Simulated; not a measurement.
TiNi: the effect of functional

TiNi:

```xyz
2
Lattice="2.7539 0.0000 0.0000 0.0000 2.7539 0.0000 0.0000 0.0000 3.6051" Properties=species:S:1:pos:R:3 pbc="T T T"
Ni    0.0000    0.0000    0.0000
Ti    1.3770    1.3770    1.8026
```

The cell comes from a database or a generator and needn't be the stable form of this composition.

The cell isn't the ideal one: volume scaled by 1.02.

Alike in all runs:

- Program: an electronic-structure code
- Task: single point
- Potentials or basis: all-electron LAPW, scalar-relativistic
- Cutoff: 265 eV (chosen from the basis error)
- Basis error allowed: 0.001 eV/atom
- k mesh: 10 × 10 × 8
- Occupations: fermi-dirac, width 0.05 eV
- Spin: collinear spin, ferromagnetic start
- Starting moments: [1.0, 1.0] μB

```tsv
functional	pressure (GPa)	moment (μB)
LDA	?	?
PBEsol	-9.0	0.00
r2SCAN	-5.6	0.59
```

Question: What does the run with functional LDA give?

Answer: Pressure -14.5 GPa; moment 0.00 μB.

Caveats: the starting moments weren't kept (some runs).

Wall-clock times with 2 atoms in the input: LDA single point, 24 s; PBEsol single point, 29 s; r2SCAN single point, 44 s. They ran on 2 threads of Arm Neoverse V2. The times give a sense of scale, and aren't a controlled comparison. The hosts were shared, and the program was a development build.
